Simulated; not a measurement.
**MgAu under changes of volume**

One of the cells (17.307 Å³/atom); the others are scaled copies at fixed shape and fractional positions:

```
CELL_PARAMETERS angstrom
3.25900 0.00000 0.00000
0.00000 3.25900 0.00000
0.00000 0.00000 3.25900
ATOMIC_POSITIONS crystal
Au 0.00000 0.00000 0.00000
Mg 0.50000 0.50000 0.50000
```

```yaml
Program: an electronic-structure code
Functional: r2SCAN
Potentials_or_basis: built-in PAW
Cutoff: "500 eV (not typed: the program's choice for these potentials)"
k_mesh: 8 × 8 × 8
Occupations: fermi-dirac, width 0.05 eV
Spin: no spin polarisation
```

```csv
volume (Å³/atom),energy over the lowest point (meV/atom),pressure (GPa)
16.269,31.21,8.4
16.615,15.93,5.8
16.961,?,?
17.307,0.90,1.4
17.653,0.00,-0.4
17.999,2.85,-2.1
18.345,9.03,-3.5
```

Q: What does the run at 16.961 Å³/atom give?

A: Energy over the lowest point 6.02 meV/atom; pressure 3.5 GPa.

Worked out: A Birch-Murnaghan fit of order 3 (a polynomial in V^(-2/3)) to the other rows has its minimum at 17.56 Å³/atom with B0 = V·E''(V) = 91 GPa and B' = 5.1. It gives 6.03 meV/atom at 16.961 Å³/atom, against the run's 6.02, and -dE/dV = 3.4 GPa, against 3.5.

Energies are extrapolated to zero smearing.

Caveats: the PAW data sets come from PBE, with cores solved anew for the run's functional, which leaves a small shift of forces and pressure.

Timing: 7 timed runs behind this (r2SCAN single point; inputs of 2 atoms) needed 1.4 to 2.2 s of wall time each (median 1.4 s), on 2 threads of Arm Neoverse V2. Launch command: `dft run input.yaml --threads 2 --pin off --max-ram 5632MiB --backend cpu --events-out ev --progress --plain --runs-dir out`. The hosts were shared, so the times are rough. The program was a development build.
